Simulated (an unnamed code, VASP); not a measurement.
InGaP2: VASP beside the unnamed code

```
CELL_PARAMETERS angstrom
1.99997 1.15468 6.54468
-1.99997 1.15468 6.54468
0.00000 -2.30937 6.54468
ATOMIC_POSITIONS crystal
In 0.49975 0.49975 0.49975
Ga 0.99978 0.99978 0.99978
P 0.37004 0.37004 0.37004
P 0.88043 0.88043 0.88043
```

Change from the starting cell: volume scaled by 0.96.

Alike in both runs: task single point; functional PBE; k mesh 8 × 8 × 8; occupations fermi-dirac, width 0.05 eV; no spin polarisation.

```csv
,VASP,unnamed code
version,VASP 6.6.1,unnamed code
potentials or method,"VASP PAW PBE potentials, release 64 (In_d, Ga_d, P)",unnamed-code PAW
plane-wave cutoff (eV),520,420
valence electrons in the cell,36,36
```

```csv
,VASP,unnamed code,unnamed code less VASP
gap on the k mesh at the Fermi level (eV),0.77,0.77,+0.007
least direct gap on the mesh (eV),0.77,0.77,+0.007
pressure (GPa),3.0,3.1,+0.04
largest component of the traceless stress (GPa),0.08,0.10,+0.014
rms of the force components (eV/Å),0.044,0.045,+0.0017
```

Atom by atom the forces differ by 0.003 eV/Å (rms over components). With one functional, cell and mesh, what is left measures potentials, basis and numerics.

Caveats: spin-orbit coupling is left out, which moves the levels of the heavy elements. A k mesh can miss the band edges.

Cost of the runs:

|  | VASP | unnamed code |
| --- | --- | --- |
| wall time | not given | 7.9 s |
| run on | 1 core | 2 threads |
| processor | AMD EPYC 9R45 (Zen 5) | Intel Xeon at 2.7 GHz |
| launch command | `mpirun -np 1 vasp_std > vasp.out` | `dft run input.yaml --threads 2 --pin off --max-ram 5120MiB --backend cpu --events-out ev --progress --plain --runs-dir out` |

Each time is that of a single run on a host shared with other jobs, which can slow it. A time includes anything else that the run computed. The unnamed code was a development build.
